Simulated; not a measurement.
**A series in space group Fm-3m**

All 4 crystals share space group Fm-3m (No. 225) and the same kinds of sites, 2 atoms in the primitive cell. They are database entries and needn't be the stable phases. The set is a selection: crystals with an unstable lattice, a very soft shear in a metal or doubtful stress slopes were left out. Cells are relaxed by PAW under the functional.

Quantity: elastic moduli (Hill averages, relaxed ions; θ_D from sound speeds over directions). Level: r²SCAN, all-electron LAPW, scalar-relativistic.

| crystal | cell (conventional) | k mesh | smearing (eV) | B (GPa) | G (GPa) | C11 (GPa) | C44 (GPa) | ν | θ_D (K) |
| --- | --- | --- | --- | --- | --- | --- | --- | --- | --- |
| RbBr | a = 6.923 Å | 6×6×6 | none | 14.1 | 7.1 | 34.5 | 4.0 | 0.284 | 134 |
| CaSe | a = 5.935 Å | 6×6×6 | none | ? | ? | ? | ? | ? | ? |
| LaTe | a = 6.497 Å | 14×14×14 | 0.10 | 57.4 | 23.8 | 144 | 10.2 | 0.318 | 178 |
| YS | a = 5.527 Å | 14×14×14 | 0.08 | 99.3 | 48.0 | 242 | 26.1 | 0.292 | 361 |

Problem. What did the calculation give for CaSe?

Solution. B = 52.0 GPa, G = 36.2 GPa, C11 = 116 GPa, C44 = 29.9 GPa, ν = 0.217, θ_D = 341 K.

Limits of these numbers: responses of metals move with mesh and smearing (LaTe, YS); the softest shear constant rests on one k mesh, and a soft shear can herald a distortion on cooling (LaTe, YS).

Timing: 4 timed runs behind this (r2SCAN elastic-constant; inputs of 2 atoms) took 44 s to 15 min of wall time each, on one thread of Arm Neoverse N1 or Arm Neoverse V2. Launch command: `dft run input.yaml --threads 1 --pin off --max-ram 2560MiB --backend cpu --events-out ev --progress --plain --runs-dir out`. The hosts were shared with other jobs. The program was a development build.
